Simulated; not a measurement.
Compressing TlPb

Level of theory: DFT PBE, scalar-relativistic, plane waves, PAW. Run with 420 eV cutoff, 15×15×15 k-mesh, Gaussian smearing of 0.10 eV, no spin polarisation.

Reference structure (relaxed):

```
CELL_PARAMETERS angstrom
1.77871 1.02694 5.75989
-1.77871 1.02694 5.75989
0.00000 -2.05388 5.75989
ATOMIC_POSITIONS crystal
Tl 0.50000 0.50000 0.50000
Pb 0.00000 0.00000 0.00000
```

Cell and atoms are relaxed at each pressure within the symmetry of the start, at zero temperature, so transitions that lower the symmetry aren't seen. The k-mesh given is that at zero pressure and may differ at others. a, b and c are the lengths of the cell vectors above.

Spin–orbit coupling is left out, which can shift energies with elements as heavy as these.

```
P (GPa) V (Å³/atom) V/V0  a (Å) b (Å) c (Å)
     -1        32.60  1.033  6.180  6.180  6.180
      0        31.56  1.000  6.115  6.115  6.115
      1        30.75  0.974  6.062  6.062  6.062
      4        28.76  0.911  5.931  5.931  5.931
     12        25.59  0.811  5.729  5.729  5.729
     25        22.81  0.723  5.513  5.513  5.513
     50        19.95  0.632  5.270  5.270  5.270
     90        17.53  0.555  5.047  5.047  5.047
```

What bulk modulus and pressure derivative fit these points?

A third-order Birch–Murnaghan fit gives B0 = 33 GPa and B0' = 5.1.

Cost: 8 of the runs behind this (inputs of 2 atoms) needed 53 s to 1.8 min of wall time each (median 68 s), on one thread (processor not recorded). Of these: PBE cell relaxation, 93 s. Launch command: `dft run input.yaml --threads 1 --pin off --max-ram 1331MiB --backend cpu --events-out ev --progress --plain --runs-dir out`. The program was a development build.
